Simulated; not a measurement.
**LuTe: a single-point run**

The task is a single-point run on LuTe. The structure is shown as the input types it.

Computed with an electronic-structure code (DFT, PBEsol, all-electron LAPW, scalar-relativistic, unless a step's input says otherwise).

## Step 1: The starting structure

Symmetry: Fm-3m, No. 225, cubic system. The conventional cell has a = 6.014 Å, b = 6.014 Å, c = 6.014 Å, α = 90.00°, β = 90.00°, γ = 90.00°. Around Lu (site symmetry m-3m) lie 6 Te at 3.01 Å. Around Te (site symmetry m-3m) lie 6 Lu at 3.01 Å.

Coordinates:

```xyz
2
Lattice="0.0000 3.0069 3.0069 3.0069 0.0000 3.0069 3.0069 3.0069 0.0000" Properties=species:S:1:pos:R:3 pbc="T T T"
Lu    0.0000    0.0000    0.0000
Te    3.0069    3.0069    3.0069
```

## Step 2: Input and run

Input file input.yaml:

```yaml
crystal:
  lattice:
    - [0.0, 3.0069086034, 3.0069086034]
    - [3.0069086034, 0.0, 3.0069086034]
    - [3.0069086034, 3.0069086034, 0.0]
  atoms:
    - { symbol: Lu, position: [0.0, 0.0, 0.0] }
    - { symbol: Te, position: [0.5, 0.5, 0.5] }
kpoints:
  mp_grid: { grid: [12, 12, 12] }
  band_path:
    path:
      - [0.0, 0.0, 0.0]
      - [0.5, 0.0, 0.5]
      - [0.625, 0.25, 0.625]
      - [0.375, 0.375, 0.75]
      - [0.0, 0.0, 0.0]
      - [0.5, 0.5, 0.5]
      - [0.5, 0.25, 0.75]
      - [0.5, 0.0, 0.5]
    npoints: 5
scf:
  occupations: { method: fermi_dirac, width: 0.08 }
  mixing: { algorithm: anderson, beta: 0.001, ndim: 1 }
  max_iter: 50
hamiltonian:
  xc: pbesol
  pseudopotentials: { kind: all_electron, lapw: { basis_error: 0.001 } }
output:
  forces: true
  stress: true
  eigenvalues: true
```

Run with:

```sh
$ dft run input.yaml --threads 1 --pin off --max-ram 2048MiB --backend cpu --events-out ev --progress --plain --runs-dir out
```

What happens when this is run?

This run ends as converged. That alone doesn't make the input a sound one.

Look at the input: scf.mixing.algorithm is anderson; scf.mixing.beta is 0.001; scf.mixing.ndim is 1. The risk: mixing too weak. The residual crept for many cycles and then fell at once, which so weak a step can't do by itself: the program changed its mixing. Several mixing settings were changed at once, so this run can't tell how much each is to blame.

To check: delete scf.mixing.algorithm, scf.mixing.beta and scf.mixing.ndim (the default then holds).

Run times: of two timed runs behind this (inputs of 2 atoms), the shorter took 25 s of wall time and the longer 1.9 min, on one thread of Arm Neoverse V2. The hosts were shared, and the program was a development build.
